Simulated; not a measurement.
Input and command of a calculation (plane waves; scalar-relativistic PAW potentials unless the input names others):

```yaml
crystal:
  lattice:
    - [3.1580983315, 0.0, 0.0]
    - [0.0, 3.1580983315, 0.0]
    - [0.0, 0.0, 3.1580983315]
  atoms:
    - { symbol: Ti, position: [0.5, 0.5, 0.5] }
    - { symbol: Rh, position: [0.0, 0.0, 0.0] }
basis:
  ecutwfc: 420
kpoints:
  mp_grid: { grid: [14, 14, 14] }
hamiltonian:
  xc: pbe
scf:
  occupations: { method: gaussian, width: 0.1 }
  initial_density: { chi_scale: 0.1 }
output:
  forces: true
  eigenvalues: true
  stress: true
```

```bash
dft run input.yaml --threads 1 --pin off --max-ram 1331MiB --backend cpu --events-out ev --progress --plain --runs-dir out
```

Abridged log:
```
Pseudopotentials: kind: paw
Pseudopotential: Ti, paw, valence charge 12, recommended cutoff 420 eV (normal)
Pseudopotential: Rh, paw, valence charge 17, recommended cutoff 420 eV (normal)
Functional definition: PBE
Crystal: 2 atoms, lattice volume = 31.498 Å³
Basis set: ecut = 420 eV, 619 PW (Γ), exchange–correlation on 48×48×48 points (8 copies of the dense FFT grid, shifted against one another)
Bands: 19, of which v1, the nominal top of the filled ones, is band 15 counted from 1 (14 counted from 0)
Symmetry: 48 space group operations
Space group: Pm-3m (ITA 221), of the structure as read, at distance tolerance 3.2e-5 Å
k-points: 120 of 2744
Initial density: superposition of atomic densities (chi_scale 0.1, normalization cell, long waves kept (reshape's long-wave potential 0.00 eV rms))
Initial wavefunctions: pseudopotential atomic-orbital guess
Functional: x = pbe(κ = 0.804, μ = 0.21951497), c = pbe(β = 0.06672455)
SCF iter   1: F=—  HF=-8909.447627 eV  |F-HF|=—  |Δ(HF+E_count)|=         —  Δρ=3.77e-1  dr2=7.47e1  ethr=3.10e-3  ⟨swp⟩=4.2  Hψ=8633  notcnv=0
SCF iter   2: F=—  HF=-8906.783946 eV  |F-HF|=—  |Δ(HF+E_count)|=    2.66e0  Δρ=2.93e-1  dr2=4.63e1  ethr=3.10e-3  ⟨swp⟩=2.1  Hψ=5241  notcnv=0  defer=43
SCF iter   3: F=—  HF=-8904.118079 eV  |F-HF|=—  |Δ(HF+E_count)|=    2.67e0  Δρ=5.90e-2  dr2=1.21e0  ethr=3.10e-3  ⟨swp⟩=3.0  Hψ=5081  notcnv=0  defer=42
SCF iter   4: F=—  HF=-8903.975482 eV  |F-HF|=—  |Δ(HF+E_count)|=   1.43e-1  Δρ=2.13e-2  dr2=5.80e-2  ethr=3.10e-3  ⟨swp⟩=2.6  Hψ=4702  notcnv=0  defer=10
SCF iter   5: F=—  HF=-8903.973989 eV  |F-HF|=—  |Δ(HF+E_count)|=   1.49e-3  Δρ=1.19e-2  dr2=4.26e-2  ethr=2.00e-4  ⟨swp⟩=2.0  Hψ=4385  notcnv=0  defer=10
SCF iter   6: F=—  HF=-8903.969375 eV  |F-HF|=—  |Δ(HF+E_count)|=   4.61e-3  Δρ=2.71e-3  dr2=3.17e-3  ethr=1.47e-4  ⟨swp⟩=1.1  Hψ=2295  notcnv=0  defer=10
SCF iter   7: F=—  HF=-8903.969136 eV  |F-HF|=—  |Δ(HF+E_count)|=   2.40e-4  Δρ=5.77e-4  dr2=1.65e-4  ethr=1.09e-5  ⟨swp⟩=1.2  Hψ=2305  notcnv=0  defer=10
SCF iter   8: F=—  HF=-8903.969121 eV  |F-HF|=—  |Δ(HF+E_count)|=   1.42e-5  Δρ=9.49e-5  dr2=1.37e-6  ethr=5.69e-7  ⟨swp⟩=1.5  Hψ=2450  notcnv=0  defer=10
SCF iter   9: F=—  HF=-8903.969114 eV  |F-HF|=—  |Δ(HF+E_count)|=   7.82e-6  Δρ=5.27e-6  dr2=4.37e-9  ethr=3.45e-10  ⟨swp⟩=3.4  Hψ=9309  notcnv=0
SCF iter  10: F=-8903.969114 eV  HF=-8903.969114 eV  |F-HF|=4.37e-11  |Δ(HF+E_count)|=  5.46e-10  Δρ=3.75e-7  dr2=5.23e-11  ethr=1.51e-11  ⟨swp⟩=1.8  Hψ=6994  notcnv=0
SCF 1 converged in 10 iterations: F = -8903.969114 eV  dr2 = 5.23e-11
SCF converged after 10 iterations
Free energy (F): -8903.969114 eV
Harris-Foulkes:  -8903.969114 eV  (|F-HF|=4.37e-11)
Internal energy: -8903.953623 eV  (E = F + TS)
E sigma→0 (E₀):  -8903.961368 eV
Entropy (-TS):   -0.015490 eV (-7.745 meV/atom)
Fermi energy:    17.461449 eV
--- Forces (eV/Å), atoms counted from 1 ---
  atom   1  Ti     0.00000000     0.00000000     0.00000000
  atom   2  Rh     0.00000000     0.00000000     0.00000000
--- Stress (GPa, compression-positive) ---
       -7.853424       0.000000       0.000000
        0.000000      -7.853424       0.000000
        0.000000       0.000000      -7.853424
  P = ⅓ Tr σ = -7.8534 GPa (-78.534 kbar)
```

Apart from outputs and empty bands, the input differs from a reference run on usual settings in scf.initial_density.chi_scale: not typed → 0.1. The reference, at the same geometry (not necessarily relaxed), gave pressure -7.85 GPa, largest force 0.000 eV/Å, no gap on the mesh. This run converged in 10 SCF iterations (reference: 6) with an energy at zero smearing within 0.01 meV/atom of the reference's, pressure -7.85 GPa, largest force 0.000 eV/Å, no gap on the mesh.

Timing: of two timed runs behind this (inputs of 2 atoms), the shorter took 2.7 s of wall time and the longer 5 s, on one thread (processor not recorded). Among them: PBE single point, 2.7 s. The program was a development build.
